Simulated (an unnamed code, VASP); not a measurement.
## One calculation of Cr, two programs

```
CELL_PARAMETERS angstrom
2.46629 0.00000 0.00000
-0.82210 2.32524 0.00000
0.00000 0.00000 27.08232
ATOMIC_POSITIONS crystal
Cr 0.50000 0.50000 0.27979
Cr 0.00000 0.00000 0.35091
Cr 0.50000 0.50000 0.42567
Cr 0.00000 0.00000 0.50000
Cr 0.50000 0.50000 0.57433
Cr 0.00000 0.00000 0.64909
Cr 0.50000 0.50000 0.72021
```

Alike in both runs: functional PBE; k mesh 15 × 15 × 1; occupations gaussian, width 0.1 eV; no spin polarisation.

The unnamed code relaxed the structure, and its values are those at the end. VASP's run is a single point on that final structure, the one shown.

|  | VASP | unnamed code |
| --- | --- | --- |
| version | VASP 6.6.1 | unnamed code |
| potentials or method | VASP PAW PBE potentials, release 64 (Cr_pv) | scalar-relativistic, plane waves, PAW |
| plane-wave cutoff (eV) | 520 | 420 |
| valence electrons in the cell | 84 | 98 |

The unnamed code gave:

- gap on the k mesh at the Fermi level (eV): none
- rms of the force components (eV/Å): 0.005

Task: Which values does VASP return?

Result: gap on the k mesh at the Fermi level (eV): none; rms of the force components (eV/Å): 0.007.

A gap of «none» marks a metal or a gap that the smearing closes. The functional is the same, so the differences come from potentials, cutoffs and numerics. The two sets of potentials don't hold the same shells in valence. The unnamed code warned: «xc_potential_rough_in_thin_density».

Caveats: the run has no spin polarisation. Spin polarisation is off, so any magnetic state and its effect on volume and gap are missing.

Time and hardware:

|  | unnamed code | VASP |
| --- | --- | --- |
| wall time | 155 s | not given |
| run on | 2 threads | 1 core |
| processor | Arm Neoverse V2 | Intel Xeon Platinum 8559C (Emerald Rapids) |
| launch command | `dft run input.yaml --threads 2 --pin off --max-ram 5120MiB --backend cpu --events-out ev --progress --plain --runs-dir out` | `mpirun -np 1 vasp_std > vasp.out` |

Each run was timed once on a host shared with other jobs, which can slow it. The unnamed code's time covers its whole relaxation, of 4 steps. The unnamed code was a development build. These times show the scale of the cost.
